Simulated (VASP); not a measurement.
The system is Mo2N.

```xyz
3
Lattice="1.4408 0.8318 5.0021 -1.4408 0.8318 5.0021 0.0000 -1.6637 5.0021" Properties=species:S:1:pos:R:3 pbc="T T T"
Mo    0.0000    0.0000   11.3614
Mo    0.0000    0.0000    3.6449
N     0.0000    0.0000    0.0000
```

The cell comes from a database or a generator and needn't be the stable form of this composition.

* Program: VASP 6.6.1
* Task: relaxation of cell and atoms
* Functional: PBEsol
* Potentials or basis: VASP PAW PBE potentials, release 64 (Mo_sv, N)
* Cutoff: 600 eV
* k mesh: 8 × 8 × 8
* Occupations: fermi-dirac, width 0.05 eV
* Spin: no spin polarisation

At the start: pressure -6.6 GPa; volume 11.99 Å³/atom.

Question: How do energy, volume and symmetry change on relaxing?

Answer: Over 6 steps the energy falls by 6.2 meV/atom and the volume is 11.75 Å³/atom (-2.0 %); space group R-3m (No. 166, to 0.05 Å).

Step by step:
| step | energy change (eV) | largest force (eV/Å) | pressure (GPa) | volume (Å³) |
| --- | --- | --- | --- | --- |
| 1 | 0.0000 | 0.2314 | -6.60 | 35.97 |
| 2 | 0.0969 | 0.5722 | 20.63 | 33.46 |
| 3 | -0.0173 | 0.0356 | 0.20 | 35.25 |
| 4 | -0.0173 | 0.0328 | 0.26 | 35.23 |
| 5 | -0.0173 | 0.0285 | 0.40 | 35.22 |
| 6 | -0.0185 | 0.0088 | 0.14 | 35.26 |

Final structure:
```
CELL_PARAMETERS angstrom
1.43657 0.82941 4.93240
-1.43657 0.82941 4.93240
0.00000 -1.65881 4.93240
ATOMIC_POSITIONS crystal
Mo 0.75680 0.75680 0.75680
Mo 0.24320 0.24320 0.24320
N 0.00000 0.00000 0.00000
```

Caveat: the PAW data sets were made with another functional, which shifts forces and pressure a little.

Timing: the PBEsol cell relaxation behind this (3 atoms in its input) took 5.1 min of wall time on one MPI rank of Intel Xeon 6975P-C (Granite Rapids). The command was `mpirun -np 1 vasp_std > vasp.out`. The host was shared with other jobs.
